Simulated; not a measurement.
Level of theory: DFT PBE, scalar-relativistic, plane waves, PAW. Settings: cutoff 420 eV, Γ-centred meshes spaced at most about 0.3 Å⁻¹, and about 0.25 Å⁻¹ or finer for metals (2π included), Gaussian smearing. No spin polarisation.

Each guess is relaxed in cell and atoms at zero pressure, on a coarse mesh first where it starts far from rest and then on a converged one. The steps can't lower the symmetry of the start, but it can rise. Energies are static (0 K, no zero-point motion).

Two unrelaxed guesses for InGaAs2:

A.

```yaml
crystal:
  lattice:
    - [3.51195, 0.00000, 0.00000]
    - [-1.75598, 3.04144, 0.00000]
    - [0.00000, 0.00000, 8.77339]
  atoms:
    - { symbol: In, position: [0.00000, 0.00000, 0.08194] }
    - { symbol: Ga, position: [0.66667, 0.33333, 0.91820] }
    - { symbol: As, position: [0.00000, 0.00000, 0.77842] }
    - { symbol: As, position: [0.00000, 0.00000, 0.49908] }
```

B.

```yaml
crystal:
  lattice:
    - [5.62306, 0.00000, 0.00000]
    - [0.00000, 5.62306, 0.00000]
    - [0.00000, 0.00000, 3.39555]
  atoms:
    - { symbol: In, position: [0.50000, 0.50000, 0.95941] }
    - { symbol: Ga, position: [0.00000, 0.00000, 0.38377] }
    - { symbol: As, position: [0.50000, 0.00000, 0.61745] }
    - { symbol: As, position: [0.00000, 0.50000, 0.61745] }
```

Question: Do they relax into the same structure? If not, which is lower?

Answer: No. B ends lower, by 152 meV/atom. A: P3m1 at 23.4 Å³/atom → P3m1 at 26.7 Å³/atom; B: P4mm at 26.8 Å³/atom → P4/mmm at 22.3 Å³/atom. Counting As atoms around Ga and In (those within 1.25 times the shortest such distance or 1.15 times the sum of covalent radii, 1.27 where that leaves under three; a plus sign parts nearer from farther groups), the end of A has In 1+1, Ga 3 and the end of B has In 4, Ga 4. The end of A holds As–As pairs (shortest 2.40 Å); in the end of B the shortest As–As distance is 2.81 Å, near bonding range too. End of A. Conventional cell: a = 3.769 Å, c = 8.668 Å. In is surrounded by 1 As at 2.91 Å, 3 Ga at 3.08 Å, 1 As at 3.35 Å and 6 In at 3.77 Å; Ga is surrounded by 3 As at 2.47 Å and 3 In at 3.08 Å; As on its first site has 1 As at 2.40 Å, 3 Ga at 2.47 Å and 1 In at 3.35 Å; 1 more site not described. End of B. Conventional cell: a = 5.634 Å, c = 2.807 Å. Around In lie 2 In at 2.81 Å and 4 As at 2.82 Å; Ga is surrounded by 2 Ga at 2.81 Å and 4 As at 2.82 Å; As is surrounded by 2 As at 2.81 Å, 2 Ga at 2.82 Å and 2 In at 2.82 Å.

Ends held by symmetry can be saddle points. Neither end is the lowest form computed: that has In and Ga ordered on zinc blende sites, space group P-4m2 (No. 115), is reached from a Materials Project cell and lies 0.38 eV/atom below the better end. Even the lowest of the cells shown lies +0.10 eV/atom against the elements. Some types were kept out of the candidates beforehand, so the set may lack a known form.
